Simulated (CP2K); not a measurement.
Runs of CP2K 2026.2 on TaC. It takes space group Fm-3m (No. 225, cubic). The conventional cell has a = 4.446 Å, b = 4.446 Å, c = 4.446 Å, α = 90.00°, β = 90.00°, γ = 90.00°. Ta (site symmetry m-3m) is surrounded by 6 C at 2.22 Å. C (site symmetry m-3m) has 6 Ta at 2.22 Å as nearest neighbours. 

```csv
level,cutoff radius of the dispersion sum (A),cutoff of the non-local correlation (Ry),gap on the mesh (eV),pressure (GPa)
PBE+D3,20,-,none,-2.8
PBE+rVV10,-,300,none,1.6
PBE,-,-,none,(a)
PBE+D4,20,-,none,(b)
PBE+D3(BJ)+ATM,20,-,none,-3.1
```

Alike in all rows: task single point; potentials or basis POTENTIAL_UZH Ta GTH-PBE-q13, C GTH-PBE-q4; TZVP-MOLOPT-PBE-GTH basis; no spin polarisation; cell as given; k mesh 10 × 10 × 10; smearing fermi-dirac 0.05 eV.

Q: Estimate the missing entries.

A: (a) 3.1; (b) -1.3.

Caveats: the basis of atomic orbitals isn't converged, which shifts pressures, moduli and gaps; pairwise dispersion overbinds metals, which lowers pressure and volume (some runs).

A k mesh can miss the band edges, and the runs leave out spin-orbit coupling on Ta.

A gap of «none» marks a metal or a gap under the smearing width.

Run times: 5 timed runs behind this (inputs of 2 atoms) took 1.8 to 2.6 min of wall time each (median 1.8 min), on one thread of Arm Neoverse V1. Among them: PBE+D3 single point, 1.8 min; PBE single point, 1.8 min; PBE+D4 single point, 1.8 min. Each time covers all that its run computed. The hosts were shared, so the times are rough.
